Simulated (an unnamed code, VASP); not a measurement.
HgSe in VASP and in the unnamed code

File INCAR:

```
ALGO     = Normal         # electronic algorithm
EDIFF    = 1E-6           # SCF threshold, eV
ENCUT    = 520            # plane-wave cutoff, eV
GGA      = PE             # functional
ISIF     = 2              # what is computed and relaxed
ISMEAR   = 0              # smearing method
LASPH    = True           # aspherical terms in the spheres
LCHARG   = False          # write CHGCAR
LREAL    = False          # projectors in reciprocal space
LWAVE    = False          # write WAVECAR
NBANDS   = 16             # bands
NELM     = 80             # most SCF steps
PREC     = Accurate       # precision mode
SIGMA    = 0.028999999999999998 # smearing width, eV
```

The input KPOINTS:

```
k-points
0
Gamma
  8 8 8
```

POSCAR

```
HgSe
1.0
    0.0000000000      3.0390000000      3.0390000000
    3.0390000000      0.0000000000      3.0390000000
    3.0390000000      3.0390000000      0.0000000000
Hg Se
1 1
Direct
    0.0000000000      0.0000000000      0.0000000000
    0.7500000000      0.7500000000      0.7500000000
```

input.yaml

```yaml
crystal:
  lattice:
    - [0.0, 3.039, 3.039]
    - [3.039, 0.0, 3.039]
    - [3.039, 3.039, 0.0]
  atoms:
    - { symbol: Hg, position: [0.0, 0.0, 0.0] }
    - { symbol: Se, position: [0.75, 0.75, 0.75] }
hamiltonian:
  xc: pbe
  pseudopotentials: { kind: paw }
kpoints:
  mp_grid: { grid: [8, 8, 8] }
scf:
  occupations: { method: gaussian, width: 0.029 }
output:
  forces: true
  stress: true
  eigenvalues: true
```

Alike in both runs: task single point; functional PBE; k mesh 8 × 8 × 8; occupations gaussian, width 0.029 eV; no spin polarisation.

|  | VASP | unnamed code |
| --- | --- | --- |
| version | VASP 6.6.1 | unnamed code |
| potentials or method | VASP PAW PBE potentials, release 64 (Hg, Se) | unnamed-code PAW |
| plane-wave cutoff (eV) | 520 | 420 |
| valence electrons in the cell | 18 | 36 |

```tsv
	VASP	unnamed code	unnamed code less VASP
gap on the k mesh at the Fermi level (eV)	none	none	-
pressure (GPa)	5.0	4.7	-0.31
```

A gap of «none» marks a metal or a gap that the smearing closes. The two sets of potentials don't hold the same shells in valence.

Spin-orbit coupling is left out, which matters for the levels of Hg.

Time and hardware:

- unnamed code: 5.1 s of wall time on 2 threads of an Intel Xeon at 2.5 GHz (Skylake/Cascade Lake), started by `dft run input.yaml --threads 2 --pin off --max-ram 5632MiB --backend cpu --events-out ev --progress --plain --runs-dir out`.

Each time is that of a single run on a shared host, so it is rough. A time includes anything else that the run computed. The unnamed code was a development build. These times show the scale of the cost.
